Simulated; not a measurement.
# HgTe (Fm-3m): notebook, part 2 of 2

Earlier steps stand in the parts before.

## (4) Band structure, LDA

Contents of input.yaml:

```yaml
crystal:
  lattice:
    - [0.0, 3.18, 3.18]
    - [3.18, 0.0, 3.18]
    - [3.18, 3.18, 0.0]
  atoms:
    - { symbol: Hg, position: [0.0, 0.0, 0.0] }
    - { symbol: Te, position: [0.5, 0.5, 0.5] }
hamiltonian:
  xc: lda
  pseudopotentials: { kind: paw }
kpoints:
  mp_grid: { grid: [7, 7, 7] }
  band_path:
    path:
      - [[0.0, 0.0, 0.0], [0.5, 0.0, 0.5], [0.5, 0.25, 0.75], [0.375, 0.375, 0.75], [0.0, 0.0, 0.0], [0.5, 0.5, 0.5], [0.625, 0.25, 0.625], [0.5, 0.25, 0.75], [0.5, 0.5, 0.5], [0.375, 0.375, 0.75]]
      - [[0.625, 0.25, 0.625], [0.5, 0.0, 0.5]]
    npoints: 14
scf:
  occupations: { method: fermi_dirac, width: 0.05 }
  n_extra_bands: 6
output:
  forces: true
  stress: true
  eigenvalues: true
  fatbands: true
  write_density: true
  write_potential: true
  elf: true
  volumetric_format: npy
```

Potentials or basis: built-in PAW.

Launch:

```console
> dft run input.yaml --threads 2 --pin off --max-ram 5632MiB --backend cpu --events-out ev --progress --plain --runs-dir out
```

What it wrote:

```text
Warning: RAYON_NUM_THREADS=2 ignored (pool sized by the plan → 2); use --threads N
scf.n_extra_bands = 6 over 18 filled bands (N_el = 36.0): the run solves 24 bands
Engine: dft, aarch64-unknown-linux-gnu
Pseudopotentials: kind: paw
Pseudopotential: Hg, paw, valence charge 20, recommended cutoff 420 eV (normal), Hg.paw
Pseudopotential: Te, paw, valence charge 16, recommended cutoff 420 eV (normal), Te.paw
Functional definition: SPW92
  exchange = slater_x
  correlation = pw_c
Crystal: 2 atoms, lattice volume = 64.315 Å³
[... 43 lines left out ...]
  E_aug_tail   = 0.000650  (compensation charges beyond the density's cutoff)
  E_ewald      = -4194.347942
  E_core_change = 1.254754  (= ΣΔE_core)
  E_smearing   = -0.008915  (= −TS)
  E_closure    = 0.000000  (closes the sum)
  Σ components = -20349.426487   (vs F -20349.426487, Δ=0.00e0)
--- Forces (eV/Å), atoms counted from 1 ---
  atom   1  Hg    -0.00000000     0.00000000     0.00000000
  atom   2  Te     0.00000000    -0.00000000    -0.00000000
  max |Σ_I F_I| component: 3.67e-29 eV/Å
--- Stress (GPa, compression-positive) ---
       -7.843358       0.000000      -0.000000
        0.000000      -7.843358      -0.000000
       -0.000000       0.000000      -7.843358
  P = ⅓ Tr σ = -7.8434 GPa (-78.434 kbar)
--- Band table (eV; the first three rows and the last of 20) ---
  k-point 0: bands = ["-105.8129", "-54.1031", "-54.1031", "-54.1031", "-27.6805", "-27.6805", "-27.6804", "-27.6804", "-27.6804", "-2.6567", "2.4314", "2.4314", "2.4844", "2.4844", "2.4844", "7.1244", "8.1255", "8.1255", "8.1255", "16.0249", "16.0249", "16.0249", "16.3098", "16.3098"]
  k-point 1: bands = ["-105.8129", "-54.1031", "-54.1031", "-54.1031", "-27.6805", "-27.6805", "-27.6804", "-27.6803", "-27.6803", "-2.5235", "2.3861", "2.3861", "2.4695", "2.5034", "2.5034", "5.8918", "8.2430", "8.2430", "9.2992", "14.4009", "14.9859", "14.9859", "16.2043", "16.7754"]
  k-point 2: bands = ["-105.8129", "-54.1032", "-54.1031", "-54.1031", "-27.6805", "-27.6805", "-27.6803", "-27.6800", "-27.6800", "-2.1813", "2.2815", "2.2815", "2.3996", "2.5542", "2.5542", "4.5313", "8.5307", "8.5307", "10.4730", "12.8555", "13.6820", "13.6820", "16.5905", "17.7108"]
  k-point 19: bands = ["-105.8129", "-54.1032", "-54.1032", "-54.1032", "-27.6806", "-27.6802", "-27.6801", "-27.6799", "-27.6795", "-1.7813", "2.2902", "2.4465", "2.5125", "2.6449", "2.8388", "4.5884", "5.8751", "6.7069", "9.8552", "13.3319", "15.0434", "15.6065", "17.6228", "18.6655"]
```

fatbands.tsv:

```text
# ik	k_distance	band	e_minus_ef	hg0_l0_5S	hg0_l0_6S	hg0_l1_5P	hg0_l2_5D	te1_l0_5S	te1_l1_5P	te1_l2_4D
# fermi_ev = 8.699768
# lock_threshold_ev = 1e-12
# [0, 0, 0] at k_distance = 0.000000
# [0.5, 0, 0.5] at k_distance = 0.987922
# [0.5, 0.25, 0.75] at k_distance = 1.481883
# [0.375, 0.375, 0.75] at k_distance = 1.831167
# [0, 0, 0] at k_distance = 2.879016
# [0.5, 0.5, 0.5] at k_distance = 3.734582
# [0.625, 0.25, 0.625] at k_distance = 4.339558
# [0.5, 0.25, 0.75] at k_distance = 4.688842
# [0.5, 0.5, 0.5] at k_distance = 5.387408
# [0.375, 0.375, 0.75] at k_distance = 5.992384
# [0.625, 0.25, 0.625] at k_distance = 5.992384
# [0.5, 0, 0.5] at k_distance = 6.341668
# jumps = 127
# n_points = 142
0	0.000000	0	-114.512685	0.999307	0.000220	0.000000	0.000000	0.000470	0.000000	0.000000
0	0.000000	1	-62.802869	0.000000	0.000000	0.999127	0.000000	0.000000	0.000870	0.000000
0	0.000000	2	-62.802869	0.000000	0.000000	0.999127	0.000000	0.000000	0.000870	0.000000
0	0.000000	3	-62.802869	0.000000	0.000000	0.999127	0.000000	0.000000	0.000870	0.000000
0	0.000000	4	-36.380280	0.000000	0.000000	0.000000	0.000199	0.000000	0.000000	0.999790
0	0.000000	5	-36.380280	0.000000	0.000000	0.000000	0.000199	0.000000	0.000000	0.999790
[... 2264 lines left out ...]
94	4.589046	14	-5.810429	0.000002	0.000033	0.000017	0.914940	0.079094	0.004108	0.000048
94	4.589046	15	-3.941148	0.000184	0.642185	0.000167	0.045766	0.000233	0.307240	0.000436
```

It took 4.6 s on 2 threads of Arm Neoverse V1, shared host; peak memory 0.38 GiB.

What came out:

* Free energy: -20349.4265 eV
* Pressure: -7.8 GPa
* Band gap on the k mesh: none (metal or under the smearing width)

Levels at the corners of the path, in eV from the Fermi level:
```tsv
point	band 14	band 15	band 16	band 17	band 18	band 19	band 20	band 21	band 22	band 23
Γ	-6.22	-6.22	-1.58	-0.57	-0.57	-0.57	7.33	7.33	7.33	7.61
X	-6.04	-5.69	-3.52	-2.68	-1.85	-1.85	4.99	8.32	8.32	8.61
W	-6.04	-5.80	-3.88	-2.72	-2.72	1.40	4.53	6.56	6.56	9.80
K	-6.07	-5.87	-4.11	-3.06	-1.19	-0.01	5.37	6.56	7.51	7.67
Γ	-6.22	-6.22	-1.58	-0.57	-0.57	-0.57	7.33	7.33	7.33	7.61
L	-6.10	-6.10	-5.02	0.15	0.15	2.63	2.96	4.05	4.05	9.79
U	-6.07	-5.87	-4.11	-3.06	-1.19	-0.01	5.37	6.56	7.51	7.67
W	-6.04	-5.80	-3.88	-2.72	-2.72	1.40	4.53	6.56	6.56	9.80
L	-6.10	-6.10	-5.02	0.15	0.15	2.63	2.96	4.05	4.05	9.79
K	-6.07	-5.87	-4.11	-3.06	-1.19	-0.01	5.37	6.56	7.51	7.67
U	-6.07	-5.87	-4.11	-3.06	-1.19	-0.01	5.37	6.56	7.51	7.67
X	-6.04	-5.69	-3.52	-2.68	-1.85	-1.85	4.99	8.32	8.32	8.61
```

Caveat: spin-orbit coupling is left out, which moves the levels of the heavy elements; the PAW data sets come from PBE, with cores solved anew for the run's functional, which leaves a small shift of forces and pressure.

## (5) Band structure, LDA, spin-orbit coupling, no magnetisation

input.yaml, as its differences from that of step 4:

```diff
@@ -10,5 +10,8 @@
   xc: lda
-  pseudopotentials: { kind: paw }
+  pseudopotentials: { kind: paw_fr }
+magnetization:
+  noncollinear: true
+  spin_orbit: true
 kpoints:
-  mp_grid: { grid: [7, 7, 7] }
+  mp_grid: { grid: [5, 5, 5] }
   band_path:
@@ -25,6 +28,2 @@
   eigenvalues: true
-  fatbands: true
-  write_density: true
-  write_potential: true
-  elf: true
-  volumetric_format: npy
+  fatbands: false
```

Launch:

```console
> dft run input.yaml --threads 2 --pin off --max-ram 5632MiB --backend cpu --events-out ev --progress --plain --runs-dir out
```

It took 25 s on 2 threads of Arm Neoverse V1, shared host; peak memory 0.64 GiB.

The run converged. Its results:

```
Free energy            : -20391.1209 eV
Pressure               : -7.8 GPa
Band gap on the k mesh : none (metal or under the smearing width)
```

Levels at the corners of the path, in eV from the Fermi level:
| point | band 32 | band 33 | band 34 | band 35 | band 36 | band 37 | band 38 | band 39 | band 40 | band 41 |
| --- | --- | --- | --- | --- | --- | --- | --- | --- | --- | --- |
| Γ | -1.63 | -1.37 | -1.37 | -0.32 | -0.32 | -0.32 | -0.32 | 5.92 | 5.92 | 7.48 |
| X | -3.65 | -2.74 | -2.74 | -2.27 | -2.27 | -1.63 | -1.63 | 4.93 | 4.93 | 7.46 |
| W | -3.94 | -2.91 | -2.91 | -2.73 | -2.73 | 1.32 | 1.32 | 4.31 | 4.31 | 6.40 |
| K | -4.16 | -3.16 | -3.16 | -1.33 | -1.33 | -0.06 | -0.06 | 5.19 | 5.19 | 6.35 |
| Γ | -1.63 | -1.37 | -1.37 | -0.32 | -0.32 | -0.32 | -0.32 | 5.92 | 5.92 | 7.48 |
| L | -4.92 | -0.21 | -0.21 | 0.33 | 0.33 | 2.36 | 2.36 | 2.92 | 2.92 | 3.63 |
| U | -4.16 | -3.16 | -3.16 | -1.33 | -1.33 | -0.06 | -0.06 | 5.19 | 5.19 | 6.35 |
| W | -3.94 | -2.91 | -2.91 | -2.73 | -2.73 | 1.32 | 1.32 | 4.31 | 4.31 | 6.40 |
| L | -4.92 | -0.21 | -0.21 | 0.33 | 0.33 | 2.36 | 2.36 | 2.92 | 2.92 | 3.63 |
| K | -4.16 | -3.16 | -3.16 | -1.33 | -1.33 | -0.06 | -0.06 | 5.19 | 5.19 | 6.35 |
| U | -4.16 | -3.16 | -3.16 | -1.33 | -1.33 | -0.06 | -0.06 | 5.19 | 5.19 | 6.35 |
| X | -3.65 | -2.74 | -2.74 | -2.27 | -2.27 | -1.63 | -1.63 | 4.93 | 4.93 | 7.46 |

Caveat: the PAW data sets come from PBE, with cores solved anew for the run's functional, which leaves a small shift of forces and pressure.

## (6) Overview

```csv
level,spin,k mesh,gap on the mesh (eV),pressure (GPa)
PBE,off,7 × 7 × 7,none,-3.7
PBE,"SOC, no magnetisation",5 × 5 × 5,none,-3.7
LDA,off,7 × 7 × 7,none,-7.8
LDA,"SOC, no magnetisation",5 × 5 × 5,none,-7.8
```

Alike in all rows: task band structure; potentials or basis built-in PAW; cell as given; cutoff (eV) 420; smearing fermi-dirac 0.05 eV.

The pressure there spans -7.8 GPa (LDA) to -3.7 GPa (PBE); a positive pressure means that this level wants a larger cell, a negative one a smaller.

Caveats: spin-orbit coupling is left out, which moves the levels of the heavy elements (some runs); the PAW data sets come from PBE, with cores solved anew for the run's functional, which leaves a small shift of forces and pressure (some runs).

Total energies depend on the potentials used, so only differences within one code and one set of settings carry meaning.
